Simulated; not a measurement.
# CaCd: response to uniaxial strain along c

One table from this session's results is given with a row withheld; the runs are named, their logs left out.

Program: an electronic-structure code. Level of theory: DFT r2SCAN, scalar-relativistic, plane waves, PAW. These are calculated values, not measurements.

2 further runs of the same task are left out: 2 set aside as unsound or not needed.

**The starting structure**

It takes space group Pm-3m (No. 221, cubic). The conventional cell has a = 3.816 Å, b = 3.816 Å, c = 3.816 Å, α = 90.00°, β = 90.00°, γ = 90.00°. Ca (site symmetry m-3m) is surrounded by 8 Cd at 3.31 Å. Cd (site symmetry m-3m) has 8 Ca at 3.31 Å as nearest neighbours.

Coordinates:

```
Ca Cd
1.0
     3.81636    0.00000    0.00000
     0.00000    3.81636    0.00000
     0.00000    0.00000    3.81636
Ca Cd
1 1
Direct
  0.00000 0.00000 0.00000
  0.50000 0.50000 0.50000
```

It goes back to an entry of the Materials Project, which need not be the stable form.

This cell was relaxed beforehand with the same method: volume 27.79 Å³/atom, gap on the mesh none (metal).

The unstrained cell was computed beforehand with the same settings: E(σ→0) = -10090.6027 eV for 2 atoms, gap none (metal).

The first run:

File input.yaml:

```yaml
crystal:
  lattice:
    - [3.8354389594, 0.0, 0.0]
    - [0.0, 3.8354389594, 0.0]
    - [0.0, 0.0, 3.7400300301]
  atoms:
    - { symbol: Ca, position: [0.0, 0.0, 0.0] }
    - { symbol: Cd, position: [0.5, 0.5, 0.5] }
basis:
  ecutwfc: 500
kpoints:
  mp_grid: { grid: [12, 12, 12] }
hamiltonian:
  xc: r2scan
scf:
  occupations: { method: gaussian, width: 0.1 }
output:
  forces: true
  stress: true
  eigenvalues: true
relax:
  adjacent_minimum: "off"
  f_tol: 0.008
  max_steps: 40
  cell: { stress_tol: 0.05, fix: [c, angles] }
```

Among the steps run: The cell strained by -2.0 %; The cell strained by +2.0 %; Strain -4.0 %; The cell strained by +4.0 %; The cell strained by -6.0 %; At +6.0 %.

One of the session's tables, all rows but one given; the rest of the session is left out.

Lengths are those of the vectors of the cell that was run; stresses in GPa:

| strain (%) | ΔE (meV/atom) | a (Å) | b (Å) | c (Å) |
| --- | --- | --- | --- | --- |
| -6.0 | 12.4 | 3.894 | 3.894 | 3.587 |
| -4.0 | 4.7 | 3.870 | 3.870 | 3.664 |
| -2.0 | 1.0 | 3.846 | 3.846 | 3.740 |
| +0.0 | 0.0 | 3.816 | 3.816 | 3.816 |
| +2.0 | 0.6 | 3.789 | 3.789 | 3.893 |
| +4.0 | ? | ? | ? | ? |
| +6.0 | 6.9 | 3.736 | 3.736 | 4.045 |

Q: Estimate the row for strain (%) = +4.0 from the others.

Worked estimate for «ΔE (meV/atom)». A straight line through the neighbours (2.0, 0.6) and (6.0, 6.9) gives 0.6 + (6.9 − 0.6) × (4.0 − 2.0) / (6.0 − 2.0) = 3.8; a parabola fitted to 3 rows on both sides gives 2.9.

As computed: ΔE (meV/atom): 2.7; a (Å): 3.762; b (Å): 3.762; c (Å): 3.969. In «ΔE (meV/atom)» the line misses by +1.1 and the parabola by +0.2.

ΔE is over the unstrained cell. Stress in GPa, positive in compression, on the Cartesian axes of the input. 

Wall-clock times with 2 atoms in the input: r2SCAN single point, 13 s; r2SCAN cell relaxation (7 runs), 36 s to 1.8 min each. They ran on one thread (processor not recorded). Each time covers all that its run computed. The program was a development build.
